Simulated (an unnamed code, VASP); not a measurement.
## One calculation of Al2O3, two programs

Contents of INCAR:

```
SYSTEM = Al2O3
PREC     = Accurate       ! precision mode
ENCUT    = 520            ! plane-wave cutoff, eV
EDIFF    = 1E-7           ! SCF threshold, eV
ISMEAR   = 0              ! smearing method
SIGMA    = 0.05           ! smearing width, eV
LREAL    = .False.        ! projectors in reciprocal space
LASPH    = .True.         ! aspherical terms in the spheres
NELM     = 100            ! most SCF steps
ALGO     = Normal         ! electronic algorithm
ISIF     = 2              ! what is computed and relaxed
LWAVE    = .False.        ! write WAVECAR
LCHARG   = .False.        ! write CHGCAR
NBANDS   = 20             ! bands
```

Contents of KPOINTS:

```
Automatic mesh
0
Gamma
  9 9 9
  0 0 0
```

POSCAR

```
Al2O3
1.0
    1.3807757882      0.7971912730      5.3053766776
   -1.3807757882      0.7971912730      5.3053766776
    0.0000000000     -1.5943825460      5.3053766776
Al O
2 3
Direct
    0.8070612800      0.8070612800      0.8070612800
    0.3067396100      0.3067396100      0.3067396100
    0.9718274100      0.9718274100      0.9718274100
    0.4178758700      0.4178758700      0.4178758700
    0.1934948100      0.1934948100      0.1934948100
```

Input for the unnamed code:

```yaml
crystal:
  lattice:
    - [1.3807757882, 0.797191273, 5.3053766776]
    - [-1.3807757882, 0.797191273, 5.3053766776]
    - [0.0, -1.594382546, 5.3053766776]
  atoms:
    - { symbol: Al, position: [0.80706128, 0.80706128, 0.80706128] }
    - { symbol: Al, position: [0.30673961, 0.30673961, 0.30673961] }
    - { symbol: O, position: [0.97182741, 0.97182741, 0.97182741] }
    - { symbol: O, position: [0.41787587, 0.41787587, 0.41787587] }
    - { symbol: O, position: [0.19349481, 0.19349481, 0.19349481] }
basis:
  ecutwfc: 420
kpoints:
  mp_grid: { grid: [9, 9, 9] }
hamiltonian:
  xc: lda
scf:
  occupations: { method: gaussian, width: 0.05 }
output:
  forces: true
  stress: true
  eigenvalues: true
```

Change from the starting cell: strain -0.080 along x and y, -0.080 along z, atoms carried along.

Alike in both runs: task single point; functional LDA; k mesh 9 × 9 × 9; occupations gaussian, width 0.05 eV; no spin polarisation.

```csv
,VASP,unnamed code
version,VASP 6.6.1,unnamed code
potentials or method,"VASP PAW LDA potentials, release 64 (Al, O)","scalar-relativistic, plane waves, PAW"
plane-wave cutoff (eV),520,420
valence electrons in the cell,24,24
```

The unnamed code gave:

```
gap on the k mesh at the Fermi level (eV)       : 6.54
least direct gap on the mesh (eV)               : 6.54
pressure (GPa)                                  : 87.6
largest component of the traceless stress (GPa) : 11.31
rms of the force components (eV/Å)              : 0.283
```

Task: What did VASP give for the same quantities?

Result: gap on the k mesh at the Fermi level (eV): 6.56; least direct gap on the mesh (eV): 6.56; pressure (GPa): 91.4; largest component of the traceless stress (GPa): 12.56; rms of the force components (eV/Å): 0.282.

Atom by atom the forces differ by 0.007 eV/Å (rms over components).

Caveats: the cell as given lies far from equilibrium; so large a pressure means that the cell lies far from this level's equilibrium, or that cutoff or potentials fall short (VASP); an odd mesh through Γ misses points on the zone boundary, where band edges often lie.
